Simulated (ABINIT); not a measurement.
Set up this calculation in ABINIT 10.8.3 (patched build), as the native input.

* Task: single point
* Functional: PBE
* Potentials or basis: JTH PAW PBE v2.0
* Cutoff: 707 eV
* k mesh: 10 × 10 × 5
* Occupations: fermi-dirac, width 0.05 eV
* Spin: no spin polarisation
* Fine-grid cutoff: 1306.15 eV

Crystal: CuO.

```xyz
4
Lattice="2.3446 -1.7134 0.0000 2.3446 1.7134 0.0000 -0.8605 0.0000 5.0594" Properties=species:S:1:pos:R:3 pbc="T T T"
Cu    1.1664    0.8079   -0.0241
Cu    0.7738   -0.8528    2.5159
O     2.0676   -0.2642    1.3205
O     1.6698    0.2901    3.8358
```

The cell isn't the ideal one: atoms moved at random, drawn with an rms of 0.05 Å.

These files were run (other wordings do the same):

run.abi

```
# Pseudopotentials
pp_dirpath "./"
pseudos "Cu.GGA_PBE-JTH.xml, O.GGA_PBE-JTH.xml"

# Structure
acell 2.903983719 2.903983719 5.1321022982 Angstrom
rprim
     0.8073908076    -0.5900170200     0.0000000000
     0.8073908076     0.5900170200     0.0000000000
    -0.1676798045     0.0000000000     0.9858415102
ntypat 2
znucl 29 8
natom 4
typat 1 1 2 2
xred
     0.0121020000     0.4836040000    -0.0047640000
     0.5051430000     0.0074150000     0.4972770000
     0.5659180000     0.4117250000     0.2609880000
     0.4105470000     0.5798770000     0.7581400000
chkprim 0
chksymtnons 0
tolsym 1.0e-6

# Plane-wave basis
ecut 26.0
pawecutdg 48.0
pawxcdev 0

# k points
kptopt 1
ngkpt 10 10 5
nshiftk 1
shiftk 0.0 0.0 0.0

# Exchange and correlation
ixc 11

# Bands and occupations
nband 30
occopt 3
tsmear 0.00183747

# SCF cycle
nstep 100
tolvrs 1.0e-9

# Output
iomode 3
prtwf 0
prteig 0
prtebands 0
prtden 1
prtvha 1
prtvclmb 1
prtpot 1
```

Potentials or basis: JTH PAW PBE v2.0.

The run is started by

```bash
$ mpirun --bind-to none -np 4 abinit run.abi > log 2>&1
```

Results of the run:

```json
{"Pressure": "6.6 GPa", "Largest force": "1.304 eV/Å", "Band gap on the k mesh": "none (metal or under the smearing width)", "Valence electrons inside the program's atomic spheres": "Cu 17.31, 17.32; O 4.52, 4.51"}
```

Caveat: the run has no spin polarisation; semilocal functionals often make such compounds metallic where correlation or magnetic order opens a gap, which also shifts bond lengths.

Wall time 2.5 min on 4 MPI ranks on Arm Neoverse V2 (shared host), peak memory 0.68 GiB a rank.
